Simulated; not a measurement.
A point defect in BeS

These are results of DFT PBE, scalar-relativistic, plane waves, PAW, not measurements. (420 eV cutoff, 2×2×2 k-mesh, shifted by half a step, Gaussian smearing of 0.01 eV, collinear spin in charge 0 alone)

Host crystal, relaxed:

```
Be S
1.0
     0.00000    2.43806    2.43806
     2.43806    0.00000    2.43806
     2.43806    2.43806    0.00000
Be S
1 1
Direct
  0.00000 0.00000 0.00000
  0.75000 0.75000 0.75000
```

Supercell of 32 atoms, rows in host cell vectors: 1 1 1; 1 1 -3; -3 1 1. Atoms relax at the host's cell, keeping the symmetry that the supercell leaves at the site. The cell is small, so energies carry finite-size errors of tenths of an eV. The host's Kohn–Sham gap is 3.15 eV. Atoms are taken from and returned to the elements' standard states. Charged cells are corrected for image charges with the computed static dielectric tensor (mean 7.3) and aligned with the host's potential at far atoms (alignment terms reach 0.09 eV). No band-filling term is added, and the Fermi level counts from the host's valence band top.

The defect is an interstitial at (0.250, 0.250, 0.250) of the host cell.

| charge | E_f at the valence band top (eV) | over the neutral state (eV) | moment (μB) | largest move (Å) | atoms near the site |
| --- | --- | --- | --- | --- | --- |
| +1 | -1.31 | -3.22 | 0.00 | 0.14 | 4 Be at 2.25 Å, 6 S at 2.44 Å |
| 0 | 1.91 | 0.00 | 0.50 | 0.14 | 4 Be at 2.25 Å, 6 S at 2.44 Å |

Among the charges computed the stable one is +1 at the valence band top and stays so across the gap. In charge 0 the extra carrier would gain by moving to a band edge of the host, so it isn't bound in the gap. In charge 0 the cell has partly filled bands: a level of the defect may be part filled, the carrier may sit in the host's bands, or levels may cross between the k points, so transitions that involve it are doubtful. Other sites of the defect weren't tried. Fractional moments come from partly filled bands of the small cell.

Task: Which element is it? Judge by the nearest distance in charge 0 and covalent radii.
A. Li
B. Bi
C. O
D. Mo
E. Hf

Result: A. The nearest neighbour is Be at 2.25 Å, and the summed covalent radii with Be are 2.44 Å for Bi, 2.71 Å for Hf, 2.24 Å for Li, 2.50 Å for Mo, 1.62 Å for O, so Li fits best. Bonds can miss such sums by a tenth of an ångström or more.

Cost: 6 of the runs behind this took 3.3 to 42 s of wall time each (median 6 s), on 1 to 10 threads of Arm Neoverse V1 or Intel Xeon Platinum 8259CL (Skylake/Cascade Lake), where recorded. For example: PBE single point (32 atoms), 4.5 s on 4 threads; PBE relaxation (2 runs, 33 atoms), 7.4 to 42 s each on 4 threads. Launch command of the longest: `dft run input.yaml --threads 4 --pin off --max-ram 6144MiB --backend cpu --events-out ev --progress --plain --runs-dir out`. The times give a sense of scale, and aren't a controlled comparison. Some machines were shared with other jobs. The program was a development build.
